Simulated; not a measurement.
ZnSe: one input, then a changed one

The cell is COD entry 9008857, as deposited and not checked against the literature; nothing was relaxed. The listed cell was then made from it by scaling, straining or moving an atom.

First run: DFT, PBE, PAW with the program's default frozen-core files, scalar-relativistic.

Command: `dft run input.yaml --threads 1 --pin off --max-ram 2048MiB --backend cpu --events-out ev --progress --plain --runs-dir out` The run took 9.6 s on 1 thread of Intel(R) Xeon(R) Platinum 8259CL CPU @ 2.50GHz (Skylake/Cascade Lake) (shared host).

```yaml
crystal:
  lattice:
    - [0.056676, 2.862138, 2.862138]
    - [2.862138, 0.056676, 2.862138]
    - [2.862138, 2.862138, 0.056676]
  atoms:
    - { symbol: Zn, position: [0.0, 0.0, 0.0] }
    - { symbol: Se, position: [0.75, 0.75, 0.75] }
kpoints:
  mp_grid: { grid: [8, 8, 8] }
scf:
  occupations: { method: fermi_dirac, width: 0.03 }
hamiltonian:
  xc: pbe
  pseudopotentials: { kind: paw }
output:
  forces: true
  stress: true
  eigenvalues: true
  efg: { contact_densities: true }
  write_density: true
  write_potential: true
  elf: true
  volumetric_format: npy
```

Result: converged; pressure 2.22 GPa; largest force 0.174 eV/Å; gap on the k mesh 1.25 eV; 6 SCF iterations.

The input is then changed:

```diff
@@ -8,7 +8,7 @@
     - { symbol: Se, position: [0.75, 0.75, 0.75] }
 kpoints:
-  mp_grid: { grid: [8, 8, 8] }
+  mp_grid: { grid: [12, 12, 12], shift: [0.5, 0.5, 0.5] }
 scf:
-  occupations: { method: fermi_dirac, width: 0.03 }
+  occupations: { method: gaussian, width: 0.15 }
 hamiltonian:
   xc: pbe
@@ -19,7 +19,3 @@
   eigenvalues: true
   efg: { contact_densities: true }
-  write_density: true
-  write_potential: true
-  elf: true
-  volumetric_format: npy
```

Problem. Predict the outcome of the changed run.

Solution. It converged; energy at zero smearing -0.4 meV/atom from the first run; pressure 2.22 GPa; largest force 0.174 eV/Å; gap on the k mesh 1.48 eV (the mesh can miss the band edges); 6 SCF iterations.
